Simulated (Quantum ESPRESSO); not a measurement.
CdIn under changes of volume

One of the cells (24.644 Å³/atom); the others are scaled copies at fixed shape and fractional positions:

```
CELL_PARAMETERS angstrom
3.14011 0.00000 0.00000
-1.57006 2.71942 0.00000
0.00000 0.00000 5.77185
ATOMIC_POSITIONS crystal
In 0.66667 0.33333 0.00000
Cd 0.00000 0.00000 0.50000
```

The cell comes from a database or a generator and needn't be the stable form of this composition.

* Program: Quantum ESPRESSO 7.5
* Functional: PBE
* Potentials or basis: SSSP 1.3 efficiency PBE
* Cutoff: 816 eV
* Density cutoff: 6531 eV
* k mesh: 10 × 10 × 5
* Occupations: fermi-dirac, width 0.05 eV
* Spin: no spin polarisation

| volume (Å³/atom) | energy over the lowest point (meV/atom) | pressure (GPa) |
| --- | --- | --- |
| 23.165 | 39.51 | 5.0 |
| 23.658 | 25.49 | 3.8 |
| 24.151 | 14.89 | 2.8 |
| 24.644 | 7.36 | 1.9 |
| 25.137 | 2.56 | 1.0 |
| 25.629 | ? | ? |
| 26.122 | 0.00 | -0.4 |

Task: What does the run at 25.629 Å³/atom give?

Result: Energy over the lowest point 0.19 meV/atom; pressure 0.3 GPa.

Worked out: A Birch-Murnaghan fit of order 3 (a polynomial in V^(-2/3)) to the other rows has its minimum at 25.92 Å³/atom with B0 = V·E''(V) = 35 GPa and B' = 4.9 at fixed shape and positions, which overstates the stiffness. It gives 0.19 meV/atom at 25.629 Å³/atom, against the run's 0.19, and -dE/dV = 0.4 GPa, against 0.3.

Energies are extrapolated to zero smearing.

Time and hardware: 7 timed runs behind this (PBE single point; inputs of 2 atoms) took 39 to 42 s of wall time each (median 41 s), on one thread of Arm Neoverse V2. Launch command: `OMP_NUM_THREADS=1 pw.x -in pw.in > pw.out`. The hosts were shared with other jobs, which can slow a run.
